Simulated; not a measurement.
CuS: ⁶³Cu nuclear quadrupole resonance

Cell: a Materials Project structure (computed, not necessarily an observed phase) whose atoms were relaxed with PBE, the cell held.

Space group Cmcm (No. 63); a = 3.7541, b = 6.5511, c = 16.2929 Å.

```
site  Wyckoff  site symmetry       x       y       z
 Cu1       8f            m..  0.5000  0.8413  0.1083
 Cu4       4c            m2m  0.5000  0.8937  0.7500
  S7       8f            m..  0.5000  0.5067  0.0648
  S8       4c            m2m  0.5000  0.7756  0.2500
```

One atom of each set is listed; the run and its k-mesh use a cell of 12 atoms with edges of 3.78, 3.78, 16.29 Å.

All values are calculated (DFT, PBE, plane waves and PAW, scalar-relativistic, collinear spin, 420 eV cutoff, Γ-centred 14×14×3 k-points, Fermi–Dirac smearing 0.05 eV), not measured. Start moments as typed (μB): 1 on each Cu, none on the rest.

⁶³Cu: I = 3/2, Q = -220.0 mb (year-2017 value). Static lattice, zero field.

(1) Predict the zero-field ⁶³Cu lines of each site.

(2) And for Cu-65 (I = 3/2, Q = -204.0 mb) on Cu4?

Answers

(1) For I = 3/2 there is one line, ν = (|C_Q|/2)(1 + η²/3)^½.

| site | atoms | V_zz (10²¹ V/m²) | C_Q (MHz) | η | line frequencies (MHz) |
| --- | --- | --- | --- | --- | --- |
| Cu1 | 4 | 0.68 | -3.60 | 0.30 | 1.83 |
| Cu4 | 2 | 4.41 | -23.5 | 0.18 | 11.8 |

(2) C_Q scales with Q to -21.8 MHz, with lines at 10.9 MHz.

At Cu4 V_zz stands upright on the plane through its three neighbours (within 1°).

With no gap above 0.1 eV, as in a metal, the gradients converge slowly in k; expect changes of a tenth or more on a denser mesh. The start moments die out, and the run ends without spin.

The relaxation (8 steps) took 4.1 min of wall time (16 min of CPU time) and 3.3 GiB at its peak, on 4 threads of Intel Xeon 6975P-C (Granite Rapids) (x86_64; 32 cores open to the job, memory cap 10.0 GiB, no GPU), a shared host with a load of 0.2 a core.
